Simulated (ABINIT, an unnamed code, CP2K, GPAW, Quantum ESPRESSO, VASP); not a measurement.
# Zn: programs and potentials compared

```xyz
2
Lattice="2.6700 0.0000 0.0000 -1.3350 2.3123 0.0000 0.0000 0.0000 4.9660" Properties=species:S:1:pos:R:3 pbc="T T T"
Zn    1.3350    0.7708    3.7245
Zn    0.0000    1.5415    1.2415
```

Alike in all runs: task single point; functional PBEsol; k mesh 11 × 11 × 6; occupations fermi-dirac, width 0.05 eV; no spin polarisation; no spin-orbit coupling. Pressure is positive in compression and, in plane waves, holds the error of the finite cutoff.

```json
{"program and potentials": "ABINIT, PseudoDojo NC SR PBEsol v0.4.1 standard", "plane-wave cutoff (eV)": "1143", "notes": "20 valence electrons an atom on average", "pressure (GPa)": "-5.78"}
{"program and potentials": "unnamed code, all-electron LAPW, scalar-relativistic", "plane-wave cutoff (eV)": "-", "notes": "-", "pressure (GPa)": "-5.62"}
{"program and potentials": "GPAW, PAW data sets generated for this functional", "plane-wave cutoff (eV)": "600", "notes": "12 valence electrons an atom on average", "pressure (GPa)": "-5.80"}
{"program and potentials": "VASP, PBE PAW files Zn, 520 eV", "plane-wave cutoff (eV)": "520", "notes": "potentials made for PBE; 12 valence electrons an atom on average", "pressure (GPa)": "-5.30"}
{"program and potentials": "CP2K, POTENTIAL_UZH Zn GTH-PBE-q12; TZVP-MOLOPT-PBE-GTH basis", "plane-wave cutoff (eV)": "-", "notes": "atomic basis; potentials made for PBE; 12 valence electrons an atom on average", "pressure (GPa)": "-5.29"}
{"program and potentials": "Quantum ESPRESSO, GBRV 1.5 PBEsol", "plane-wave cutoff (eV)": "762", "notes": "20 valence electrons an atom on average", "pressure (GPa)": "-5.63"}
```

The pressure spans -5.80 (GPAW, PAW data sets generated for this functional) to -5.29 GPa (CP2K, POTENTIAL_UZH Zn GTH-PBE-q12; TZVP-MOLOPT-PBE-GTH basis), with all-electron results at -5.62. Rows in atomic bases carry the error of their basis and grid, which can be large.

Differences between rows come from potentials, basis sets and numerical settings, since the functional is the same but for its coding. Runs on potential files found faulty are left out.

All six calculations put the cell under tension, so PBEsol favours a smaller volume than the one used. The spread between programs is small beside the tension itself, which makes its sign a property of the functional rather than of any one potential. Zinc's filled d shell adds little to cohesion, which rests mainly on s-p bonding. PBEsol's weaker gradient enhancement generally favours denser solids than PBE does.

The two sets with potentials made for PBE give the weakest tension, -5.30 and -5.29 GPa, against -5.62 GPa for the all-electron result. A mismatch between the functional in the core and in the valence region probably contributes, though basis and construction differ too. The number of valence electrons doesn't order the results: GPAW with 12 lies beside ABINIT with 20, while Quantum ESPRESSO, also with 20, nearly matches the all-electron value. Because hexagonal zinc is much softer along c than in the plane, the pressure alone cannot show how the contraction would divide between the axes.

How long it took:

- ABINIT: on 1 thread of an Arm Neoverse V2, started by `abinit run.abi > log 2>&1`.
- unnamed code: 20 s of wall time on 1 thread of an Intel Xeon Platinum 8375C (Ice Lake), started by `dft run input.yaml --threads 1 --pin off --max-ram 3072MiB --backend cpu --events-out ev --progress --plain --runs-dir out`.
- GPAW: on 1 thread of an Intel Xeon Platinum 8375C (Ice Lake), started by `gpaw-setup -f PBEsol Zn; OMP_NUM_THREADS=1 python run.py`.
- VASP: on 1 core of an Intel Xeon Platinum 8375C (Ice Lake), started by `mpirun -np 1 vasp_std > vasp.out`.
- CP2K: on 1 thread of an AMD EPYC 7R43 (Zen 3), started by `OMP_NUM_THREADS=1 cp2k.psmp -i zn_scf.inp -o zn_scf.out`.
- Quantum ESPRESSO: on 2 cores (one MPI rank each) of an Intel Xeon 6975P-C (Granite Rapids).

Time is that of a single run on a host shared with other jobs, which can slow it. A run may also have computed things that aren't shown. The unnamed code was a development build. The version of Quantum ESPRESSO was 7.5.
